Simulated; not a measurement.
(110) slab cut from the bulk of TiC, 15 Å of vacuum:

```xyz
16
Lattice="3.0359 0.0000 0.0000 0.0000 4.2934 0.0000 0.0000 0.0000 25.6256" Properties=species:S:1:pos:R:3 pbc="T T T"
Ti    1.5179    2.1467    7.5000
C     1.5179    0.0000    7.5000
Ti    0.0000    0.0000    9.0179
C     0.0000    2.1467    9.0179
Ti    1.5179    2.1467   10.5359
C     1.5179    0.0000   10.5359
Ti    0.0000    0.0000   12.0538
C     0.0000    2.1467   12.0538
Ti    1.5179    2.1467   13.5717
C     1.5179    0.0000   13.5717
Ti    0.0000    0.0000   15.0897
C     0.0000    2.1467   15.0897
Ti    1.5179    2.1467   16.6076
C     1.5179    0.0000   16.6076
Ti    0.0000    0.0000   18.1256
C     0.0000    2.1467   18.1256
```

Level of theory: DFT PBEsol, scalar-relativistic, plane waves, PAW. Plane waves to 420 eV, a k mesh through Γ of 11×8×1 on the computed 16-atom cell and Gaussian smearing (0.10 eV); no spin polarisation. The cell repeats along c with a dipole correction in the vacuum.

This base run converges in 8 iterations with a largest force of 2.406 eV/Å and a work function of 3.75 eV on the top face.

One setting at a time is then changed, some of them on purpose to poor values; changes count from the base run, energies are extrapolated to zero smearing, γ keeps the base's bulk energy, atoms stay where they are, and risky runs are capped at 50 to 100 iterations.

Problem. What happens with occupations methfessel-paxton 0.2 eV?

Solution. It converges in 8 iterations; ΔE (meV/atom) +0.1, Δγ (J/m²) +0.001, Δφ top (eV) -0.01, largest force (eV/Å) 2.414, largest change of a force (eV/Å) 0.009.

Problem. What happens with occupations gaussian 0.5 eV?

Solution. It converges in 9 iterations; ΔE (meV/atom) -1.2, Δγ (J/m²) -0.011, Δφ top (eV) +0.02, largest force (eV/Å) 2.232, largest change of a force (eV/Å) 0.174.

Problem. What happens with occupations gaussian 0.01 eV?

Solution. It converges in 9 iterations; ΔE (meV/atom) -0.1, Δγ (J/m²) -0.001, Δφ top (eV) +0.02, largest force (eV/Å) 2.416, largest change of a force (eV/Å) 0.036.

Problem. What happens with no dipole correction, vacuum of 5 Å?

Solution. It converges in 8 iterations; ΔE (meV/atom) -6.8, Δγ (J/m²) -0.067, largest force (eV/Å) 2.200, largest change of a force (eV/Å) 0.206.

Problem. What happens with the slab thinned to 12 atoms (same faces, atoms at the bulk's places)?

Solution. It converges in 8 iterations; ΔE (meV/atom) +145.9, Δγ (J/m²) +0.002, Δφ top (eV) 0.00, largest force (eV/Å) 2.440.

The smearing is narrow for a metal on this mesh.

Cost: 9 runs of about 12 core-minutes in all, on Arm Neoverse V2 (shared hosts).